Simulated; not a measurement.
## Structures of CaP2Ru2: which is lowest?

Plane-wave DFT with scalar-relativistic PAW potentials, cutoff 420 eV, Γ-centred meshes chosen by cell and gap, Gaussian smearing with energies taken to zero width. Every cell was relaxed (cell and atoms) in a run of its own, within the symmetry of its start. Functional: PBEsol.

Relaxed structures (starts from databases or built by putting these elements on another compound's sites):
A. Cmc2_1, 10 atoms in the computed cell, a = 9.179 Å, b = 7.201 Å, c = 5.410 Å; sites (symmetry × multiplicity) Ca m.. × 4, P 1 × 8, Ru 1 × 8; start: built
B. I4/mmm, 5 atoms in the computed cell, a = 4.030 Å, c = 9.642 Å; sites (symmetry × multiplicity) Ca 4/mmm × 2, P 4mm × 4, Ru -4m2 × 4; start: database

Rank them by energy. Could pressure change the order?

```tsv
structure	group	E − E(lowest) (meV/atom)	V (Å³/atom)	gap on mesh (eV)
B	I4/mmm	0.0	15.66	0.00
A	Cmc2_1	469	17.88	0.00
```

B is lowest, 469 meV/atom under A. The lowest is also the densest of these, so pressure wouldn't bring one of the others in at first order. Other structures may lie lower than all of these, and vibrations aren't counted.

Of two timed runs behind this (PBEsol cell relaxation; inputs of 5 to 10 atoms), the shorter took 72 s of wall time and the longer 15 min, on 1 to 2 threads of Arm Neoverse V1 or Intel Xeon Platinum 8488C (Sapphire Rapids). The hosts were shared with other jobs. The program was a development build.
